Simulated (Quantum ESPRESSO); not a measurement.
Runs of Quantum ESPRESSO 7.5 on TaC. The structure is cubic, space group Fm-3m (No. 225). The conventional cell has a = 4.446 Å, b = 4.446 Å, c = 4.446 Å, α = 90.00°, β = 90.00°, γ = 90.00°. Around Ta (site symmetry m-3m) lie 6 C at 2.22 Å. C (site symmetry m-3m) has 6 Ta at 2.22 Å as nearest neighbours. 

```csv
task,level,potentials or basis,U,cell,k mesh,cutoff (eV),smearing,mixing beta,q mesh,form of the LDA correlation,k mesh for the Wannier functions,projections,gap on the mesh (eV),pressure (GPa)
phonon dispersion,PBEsol,GBRV 1.5 PBEsol,-,relaxed,10 × 10 × 10,612,cold 0.272 eV,0.5,2 × 2 × 2,-,-,-,none,0.0
phonons,PBE,JTH 2.0 PBE,-,relaxed,10 × 10 × 10,490,cold 0.136 eV,0.5,-,-,-,-,none,-
phonons,PBEsol,GBRV 1.5 PBEsol,-,relaxed,10 × 10 × 10,612,cold 0.136 eV,0.5,-,-,-,-,none,0.0
phonons,LDA,JTH 2.0 LDA,-,relaxed,10 × 10 × 10,490,cold 0.272 eV,0.5,-,PW92,-,-,none,-
Wannier functions,PBEsol,GBRV 1.5 PBEsol,-,as given,8 × 8 × 8,612,fermi-dirac 0.05 eV,0.5,-,-,6 × 6 × 6,"Ta spd, C sp",none,(a)
Hubbard U by linear response,PBEsol+U,GBRV 1.5 PBEsol,Ta d U = 8 eV,as given,8 × 8 × 8,612,methfessel-paxton 0.136 eV,0.3,2 × 2 × 2,-,-,-,none,5.5
```

Alike in all rows: no spin polarisation.

Q: Fill in the values left out.

A: (a) -2.2.

Caveats: the cutoff is low for these files, which shifts pressure and relaxed volume (some runs); before the sum rule the acoustic modes lie tens of cm⁻¹ from zero, a sign that the density grid also shifts the optical modes (some runs); spin-orbit coupling is left out, which moves the levels of the heavy elements (some runs); U without spin polarisation on a metal has little footing (some runs); the U is typed as a test and isn't derived for this compound (some runs).

A k mesh can miss the band edges, and the runs leave out spin-orbit coupling on Ta.

A gap of «none» marks a metal or a gap under the smearing width.

Run times: 6 timed runs behind this needed 41 s to 3.7 min of wall time each (median 2 min), on one thread of AMD EPYC 9R45 (Zen 5) or Arm Neoverse V2. Of these: LDA phonon run, 1.9 min; PBEsol phonon run, 2.1 min; PBE phonon run, 2.6 min. The times give a sense of scale, and aren't a controlled comparison. The hosts were shared with other jobs, which can slow a run.
